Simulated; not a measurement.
**Two inputs for CuBiP2Se6**

Cell: a measured structure from the Crystallography Open Database (COD).

Space group P-31c (No. 163); a = 6.5410, c = 13.2630 Å, γ = 120.00°.

```
site  Wyckoff  site symmetry       x       y       z
  Cu       2a            3.2  0.0000  0.0000  0.7500
  Bi       2d            3.2  0.3333  0.6667  0.7500
   P       4f            3..  0.6667  0.3333  0.6652
  Se      12i              1  0.3322  0.3031  0.6180
```

One atom of each set is listed.

Reference run. Level of theory: DFT, PBE, plane waves and PAW, scalar-relativistic, 420 eV cutoff, Γ-centred 5×5×2 k-points, Fermi–Dirac smearing 0.02 eV.

Problem. The input is changed as follows: `total_charge`: not typed → 1. What happens to V_zz (10²¹ V/m²) and η?

Solution. 

```csv
site,V_zz reference,η reference,V_zz changed,η changed
Cu,-0.87,0.00,-1.06,0.00
Bi,-0.49,0.00,0.084,0.00
P,-0.56,0.00,-0.42,0.00
Se,39.4,0.40,37.9,0.28
```

The largest change of V_zz is on Se, from 39.4 to 37.9. In per cent, |V_zz| changes by -4 on Se (all sites that start above 2). V_zz changes sign on Bi (same axis). The changed cell holds a charge of +1 on a uniform background, so it isn't the neutral crystal. It has an odd number of electrons and no spin polarisation, so the extra carrier is shared by both spins and spread out, where a real one carries spin and can localise. The gap no longer holds the Fermi energy in the changed run, so its gradients also hang on the k-mesh and the smearing. SCF iterations: 9 and 11.

On the reference run: The largest force is 0.4 eV/Å, so the atoms aren't at the calculated equilibrium and relaxing them would move these values. Spin–orbit coupling is left out, which by the program's warning shifts gradients at and beside heavy atoms such as Bi by some per cent, and by up to a factor of two. With a gap of 0.8 eV on this mesh, small gradients can still move by 0.1 × 10²¹ V/m² or more as the k-mesh gets denser.

Run times: of two timed runs behind this (inputs of 20 atoms), the shorter took 43 s of wall time and the longer 52 s, on one thread of Intel Xeon 6975P-C (Granite Rapids). Launch command: `dft run input.yaml --threads 1 --pin off --max-ram 3072MiB --backend cpu --events-out ev --progress --plain --runs-dir out`. The hosts were shared, and the program was a development build.
